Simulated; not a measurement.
# Ca2LaTaO6, one structure, two calculations

Cell: a computed structure from the Materials Project (it need not be an observed phase), taken as it stands.

Space group Pc (No. 7); a = 5.6650, b = 5.9136, c = 9.9272 Å, β = 124.61°.

| site | Wyckoff | site symmetry | x | y | z |
| --- | --- | --- | --- | --- | --- |
| Ca1 | 2a | 1 | 0.2706 | 0.8045 | 0.7553 |
| Ca3 | 2a | 1 | 0.4997 | 0.7525 | 0.5005 |
| La | 2a | 1 | 0.7319 | 0.6958 | 0.2455 |
| Ta | 2a | 1 | 0.9980 | 0.2474 | 0.4985 |
| O9 | 2a | 1 | 0.7561 | 0.0319 | 0.9307 |
| O11 | 2a | 1 | 0.2403 | 0.4706 | 0.0684 |
| O13 | 2a | 1 | 0.1159 | 0.1946 | 0.7291 |
| O15 | 2a | 1 | 0.8867 | 0.2991 | 0.2708 |
| O17 | 2a | 1 | 0.3395 | 0.0704 | 0.5527 |
| O19 | 2a | 1 | 0.6612 | 0.4275 | 0.4486 |

One atom of each set is listed.

First run. The numbers come from a DFT calculation (PBE, plane waves and PAW, scalar-relativistic, 420 eV cutoff, Γ-centred 5×4×3 k-points, Fermi–Dirac smearing 0.02 eV).

```tsv
site	V_zz (10²¹ V/m²)	η
Ca1	-2.61	0.59
Ca3	-1.21	0.85
La	-13.74	0.44
Ta	-7.14	0.84
O9	-1.21	0.72
O11	1.69	0.85
O13	-0.58	0.17
O15	0.67	0.80
O17	1.26	0.30
O19	2.32	0.16
```

Second run. The same atoms and settings, except that the cutoff is 300 eV.

Question: Given the first result, estimate the second.

Answer: 

| site | V_zz | η | change of V_zz |
| --- | --- | --- | --- |
| Ca1 | -2.62 | 0.58 | -0.01 |
| Ca3 | -1.18 | 0.86 | +0.03 |
| La | -13.53 | 0.44 | +0.21 |
| Ta | -7.18 | 0.84 | -0.04 |
| O9 | -1.15 | 0.78 | +0.06 |
| O11 | 1.64 | 0.80 | -0.05 |
| O13 | -0.52 | 0.28 | +0.06 |
| O15 | 0.65 | 0.71 | -0.02 |
| O17 | 1.23 | 0.33 | -0.03 |
| O19 | 2.27 | 0.16 | -0.05 |

The largest change of V_zz is on La, from -13.74 to -13.53. In per cent, |V_zz| changes by -2 to 0 on Ca, -2 on La, +1 on Ta, -10 to -2 on O (all sites that start above 0.5).

Without spin–orbit coupling the gradients at and beside Ta can be off by some per cent, at some sites by more. With these PAW files V_zz is typically within 2 to 3 % of all-electron values, but misses above 10 % occur on Ta.

Cost: of two timed runs behind this (inputs of 20 atoms), the shorter took 94 s of wall time and the longer 1.9 min, on one thread of Arm Neoverse V1. Launch command: `dft run input.yaml --threads 1 --pin off --max-ram 2560MiB --backend cpu --events-out ev --progress --plain --runs-dir out`. The hosts were shared with other jobs. The program was a development build.
